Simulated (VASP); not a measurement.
The system is BaFeO3.

```
CELL_PARAMETERS angstrom
4.02000 0.00000 0.00000
0.00000 4.02000 0.00000
0.00000 0.00000 4.02000
ATOMIC_POSITIONS crystal
Ba 0.00000 0.00000 0.00000
Fe 0.50000 0.50000 0.50000
O 0.50000 0.00000 0.50000
O 0.00000 0.50000 0.50000
O 0.50000 0.50000 0.00000
```

- Program: VASP 6.6.1
- Task: single point
- Functional: LDA
- Potentials or basis: VASP PAW LDA potentials, release 64 (Ba_sv, Fe, O)
- Cutoff: 900 eV
- k mesh: 8 × 8 × 8
- Occupations: gaussian, width 0.05 eV
- Spin: collinear spin, ferromagnetic start
- Starting moments: [0.0, 3.0, 0.0, 0.0, 0.0] μB

On this cell: pressure -16.1 GPa; largest force zero by symmetry; net moment 3.65 μB per cell; site moments Ba +0.02; Fe +2.90; O +0.18 μB; band gap on the k mesh none (metal or under the smearing width).

The same run follows on a disturbed copy (grid = ENCUT=900 k=8x8x8 ISMEAR=0 SIGMA=0.05 PREC=Accurate EDIFF=1e-08 LREAL=False ADDGRID=False LASPH=True; atoms moved at random, drawn with an rms of 0.1 Å):

```
Ba Fe O
1.0
     4.02000    0.00000    0.00000
     0.00000    4.02000    0.00000
     0.00000    0.00000    4.02000
Ba Fe O
1 1 3
Direct
  0.01760 0.00038 0.99800
  0.50730 0.47449 0.49151
  0.51275 0.99437 0.51489
  0.03032 0.48599 0.50351
  0.50972 0.49419 0.99822
```

Q: What changes?

A: The energy (extrapolated to zero smearing) moves by +4.1 meV/atom; pressure -15.1 GPa; largest force 0.550 eV/Å; net moment 3.65 μB per cell; site moments Ba +0.02; Fe +2.89; O +0.18, +0.17 μB; band gap on the k mesh none (metal or under the smearing width).

Forces in eV/Å, atoms in the order of the input:
```
Ba  -0.086 -0.319  0.025
Fe  -0.320  0.025  0.159
O    0.190  0.333 -0.395
O   -0.029  0.055 -0.186
O    0.245 -0.093  0.397
```

Stress tensor (GPa, compression positive):
```
-14.69   0.08   0.12
  0.08 -15.12   0.27
  0.12   0.27 -15.61
```

Caveats: a cell with one magnetic atom can't hold antiferromagnetic order, which such compounds often take; semilocal functionals often make such compounds metallic where correlation or magnetic order opens a gap, which also shifts bond lengths; so large a pressure means that the cell lies far from this level's equilibrium, or that cutoff or potentials fall short (some runs).

Timing: of two timed runs behind this (LDA single point; inputs of 5 atoms), the shorter took 3.8 min of wall time and the longer 27 min, on one MPI rank of Intel Xeon Platinum 8259CL (Skylake/Cascade Lake). Launch command: `mpirun -np 1 vasp_std > vasp.out`. The hosts were shared with other jobs, which can slow a run.
